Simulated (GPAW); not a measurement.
Input of a GPAW 26.7.0 run:

run.py

```python
from ase import Atoms
from ase.calculators.mixing import SumCalculator
from ase.filters import FrechetCellFilter
from ase.io import write
from ase.optimize import BFGS
from dftd3.ase import DFTD3
from gpaw import GPAW, PW, setup_paths

setup_paths.insert(0, '.')

atoms = Atoms(['Pt', 'Se', 'Se'],
              cell=[[3.724, 0.0, 0.0],
                    [-1.862, 3.2250786037, 0.0],
                    [0.0, 0.0, 5.062]],
              scaled_positions=[[0.0, 0.0, 0.0],
                                [0.6666666667, 0.3333333333, 0.75],
                                [0.3333333333, 0.6666666667, 0.25]],
              pbc=True)

calc = GPAW(mode=PW(600),
            xc='PBEsol',
            kpts={'size': (7, 7, 5), 'gamma': True},
            occupations={'name': 'fermi-dirac', 'width': 0.05},
            nbands=26,
            convergence={'density': 1e-05, 'forces': 0.0001},
            maxiter=150,
            txt='gpaw.txt')
atoms.calc = SumCalculator([calc, DFTD3(damping='d3bj', params_tweaks=dict(method='pbesol', atm=True))])
opt = BFGS(FrechetCellFilter(atoms), trajectory='relax.traj', logfile='-')
done = opt.run(fmax=0.02, steps=60)
calc.write('gs.gpw')
write('result.traj', atoms)
print('Converged:', done)
print('Cell:', atoms.cell.cellpar().round(4))
print('Volume:', round(atoms.get_volume(), 4))
print(atoms.get_scaled_positions().round(5))
```

Potentials or basis: PAW data sets generated in the run's folder for this functional, pw.

Command:

```sh
$ gpaw-setup -f PBEsol Pt Se
$ OMP_NUM_THREADS=1 python run.py
```

Problem. Estimate the relaxed cell.

Solution. a = 3.741 Å, b = 3.741 Å, c = 4.681 Å, α = 90.00°, β = 90.00°, γ = 120.00°.

Problem. Estimate the space group after relaxing (to 0.05 Å).

Solution. P-3m1 (No. 164).

Step by step:
```tsv
step	energy change (eV)	largest force (eV/Å)	pressure (GPa)	volume (Å³)
1	0.0000	0.3883	-0.76	60.80
2	-0.0049	0.3406	-0.97	60.71
3	-0.0395	0.2035	-2.57	59.24
4	-0.0453	0.2164	-2.13	58.77
5	-0.0592	0.1053	0.68	56.95
6	-0.0616	0.0322	0.93	56.96
7	-0.0679	0.1068	1.26	56.93
8	-0.0735	0.1504	1.06	56.83
9	-0.0769	0.0854	0.45	56.70
10	-0.0776	0.0236	0.10	56.72
11	-0.0776	0.0012	0.00	56.73
```

Caveat: the real-space grid changes only in steps as the cell moves; pairwise dispersion overbinds metals, which lowers pressure and volume. The run has no spin-orbit coupling, so splittings on Pt are missing.

The GPAW run behind this (3 atoms in its input) took 5 min (wall time) on one thread of Arm Neoverse V2. The host was shared, so the time is rough.
